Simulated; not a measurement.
Two states of ZrVF6

```
CELL_PARAMETERS angstrom
0.00000 4.12705 4.12705
4.12705 0.00000 4.12705
4.12705 4.12705 0.00000
ATOMIC_POSITIONS crystal
F 0.24575 0.75425 0.24575
F 0.24575 0.75425 0.75425
F 0.75425 0.24575 0.75425
F 0.75425 0.24575 0.24575
F 0.24575 0.24575 0.75425
F 0.75425 0.75425 0.24575
Zr 0.00000 0.00000 0.00000
V 0.50000 0.50000 0.50000
```

Method: r2SCAN, with U = 3.6 eV and J = 0.77 eV on V d (all-electron-ortho-atomic projectors); PAW, plane waves to 500 eV, 5×5×5 Γ-centred mesh, fermi-dirac occupations (width 0.1 eV), atoms fixed.

State A: V8 up (collinear spin). State B: no moments (no spin polarisation).

Task: Which state is lower, and how do they differ?

Result: State A is lower by 538.0 meV an atom at zero smearing; in free energy at this smearing B lies +524.9 meV an atom from A.

```
state  free energy (meV/atom)  largest moment in a small sphere (μB)  net moment (μB/cell)  gap on mesh (eV)  pressure (GPa)  largest force (eV/Å)
    A                     0.0                                   2.30                  3.00              3.66            -2.0                  0.25
    B                   524.9                                   0.00                  0.00             metal            -2.5                  0.16
```

Origin: a database entry at a rescaled volume. Caveats: the exchange-correlation potential is rough where the density is thin; an odd or shifted mesh can miss the band edges, so this level's true gap may be smaller; the stability of the state was not judged; the state breaks the symmetry of the cell; odd electron count without spin polarisation, so a magnetic state may lie lower; the Fermi level lies in a narrow band between gaps, which spin or distortion may split.

Cost: of two timed runs behind this (inputs of 8 atoms), the shorter took 67 s of wall time and the longer 2.4 min, on one thread (processor not recorded). The program was a development build.
